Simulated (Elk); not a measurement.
# LaSe with the speed of light scaled

```xyz
2
Lattice="0.0000 3.0300 3.0300 3.0300 0.0000 3.0300 3.0300 3.0300 0.0000" Properties=species:S:1:pos:R:3 pbc="T T T"
La    0.0000    0.0000    0.0000
Se    3.0300    3.0300    3.0300
```

The cell is entry 9008662 of the Crystallography Open Database, unrelaxed.

Level of theory: DFT with PBE, with spin–orbit coupling, in Elk 11.2.3 (with local patches); a Γ-centred 9×9×9 k mesh, Fermi–Dirac smearing of 0.054 eV, R·Kmax = 7.5, lmax = 8, sphere radii La 2.92, Se 2.51 bohr, no spin polarisation. all-electron APW+lo with Dirac cores.

Elk adds spin–orbit coupling in a second variation, which leaves splittings of heavy p states low (gaps of thallium halides came out 0.2 eV above those of Dirac's equation). Elk's basis wasn't converged run by run.

The speed of light is multiplied by the factor in the first column at a fixed cell: 100 is the non-relativistic limit, and factors under 1 make relativity stronger than in nature. Core levels are depths below the Fermi level (valence top where gapped).

| c/c0 | La 4s (eV) | La 4p splitting (eV) | sphere electrons − Z, La |
| --- | --- | --- | --- |
| 0.8 | 274.7 | 28.81 | -2.166 |
| 0.9 | 265.8 | 21.78 | -2.148 |
| 1 | 259.8 | 17.11 | ? |
| 1.15 | ? | 12.55 | -2.115 |
| 100 | 236.3 | 0.00 | -2.041 |

Problem. What belongs in the row "1.15", column "La 4s (eV)"?

Solution. 253.8.

Problem. What belongs in the row "1", column "sphere electrons − Z, La"?

Solution. -2.133.

Problem. How does the La 4p splitting scale with c?

Solution. From c/c0 = 0.8 to 1.15 it falls from 28.81 to 12.55 eV, a power of c^-2.29. First-order theory gives c^−2; the excess comes from higher orders in (Z/c)², which pull the p1/2 state in.

Cost: 5 timed runs behind this (inputs of 2 atoms) took 55 to 77 s of wall time each (median 58 s), on one thread of Arm Neoverse V2. Launch command: `OMP_NUM_THREADS=1 elk`. The hosts were shared, so the times are rough.
